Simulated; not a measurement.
Computed with DFT PBE, scalar-relativistic, plane waves, PAW. All cells share a 420 eV cutoff and Γ-centred k meshes spaced at most about 0.3 Å⁻¹ (about 0.25 or finer for metals, 2π included). No spin polarisation.

All energies are static (0 K, no zero-point motion).

Compare these two cells of SiTe2, each relaxed at this level.

A.

```yaml
crystal:
  lattice:
    - [5.20388, 0.00000, 0.00000]
    - [0.00000, 5.20388, 0.00000]
    - [0.00000, 0.00000, 6.26225]
  atoms:
    - { symbol: Si, position: [0.00000, 0.00000, 0.50000] }
    - { symbol: Si, position: [0.50000, 0.50000, 0.00000] }
    - { symbol: Te, position: [0.00000, 0.50000, 0.84264] }
    - { symbol: Te, position: [0.50000, 0.00000, 0.15736] }
    - { symbol: Te, position: [0.50000, 0.00000, 0.65736] }
    - { symbol: Te, position: [0.00000, 0.50000, 0.34264] }
```

B.

```yaml
crystal:
  lattice:
    - [3.79690, 0.00000, 0.00000]
    - [-1.89845, 3.28821, 0.00000]
    - [0.00000, 0.00000, 7.29596]
  atoms:
    - { symbol: Si, position: [0.00000, 0.00000, 0.00000] }
    - { symbol: Te, position: [0.33333, 0.66667, 0.77689] }
    - { symbol: Te, position: [0.66667, 0.33333, 0.22311] }
```

Question: Which is lower in energy, and by how much?

Answer: B is lower, by 263 meV/atom. A has space group P4_2/nmc (No. 137), 28.3 Å³/atom and no gap on its mesh; B has the cadmium iodide type, space group P-3m1 (No. 164), 30.4 Å³/atom and no gap. Counting Te atoms around Si (those within 1.25 times the shortest such distance or 1.15 times the sum of covalent radii; a plus sign parts nearer from farther groups), A has Si 4+4 and B has Si 6. Even the lower one lies +0.05 eV/atom against the reference forms of the elements (uncorrected), so neither is stable at this level. In A, Si is surrounded by 4 Te at 2.78 Å and 4 Te at 3.37 Å; Te has 2 Si at 2.78 Å, 2 Te at 3.13 Å and 2 Si at 3.37 Å. In B, around Si lie 6 Te at 2.73 Å; around Te lie 3 Si at 2.73 Å. Origin: A, invented; B, reached from a Materials Project cell. Checks on B: no imaginary mode on a 2×2×1 q mesh.

Weakly bound directions are ill-defined at this level, which has no dispersion term (P-3m1), and this can change margins and order among such cells. Spin–orbit coupling, which can matter for Te, is left out. The zero gap of P-3m1 may come from the functional, which often closes small gaps. Cells relaxed within their symmetry can be saddle points.

The layered cell B is clearly favoured over A, probably because of how each accommodates silicon. In B, Si has six equal Te neighbours at 2.73 Å, and Te can act as a telluride ion with its lone pair facing the interlayer gap. In A, the four nearer Te atoms form a strongly flattened tetrahedron, a poor match for sp³ bonding, and the four at 3.37 Å add little. The Te–Te contacts of 3.13 Å, longer than a single bond but well inside van der Waals range, suggest partial Te–Te interaction that doesn't make up for the weak Si–Te bonding.

Even B's Si–Te distances are long for two-centre covalent bonds. Silicon is small for octahedral coordination by Te and differs little from it in electronegativity, which fits the lack of a driving force for formation from the elements. B's advantage over A doesn't make it the ground state of SiTe2: chains of edge-sharing tetrahedra, as in SiS2, are an obvious competitor not compared here.
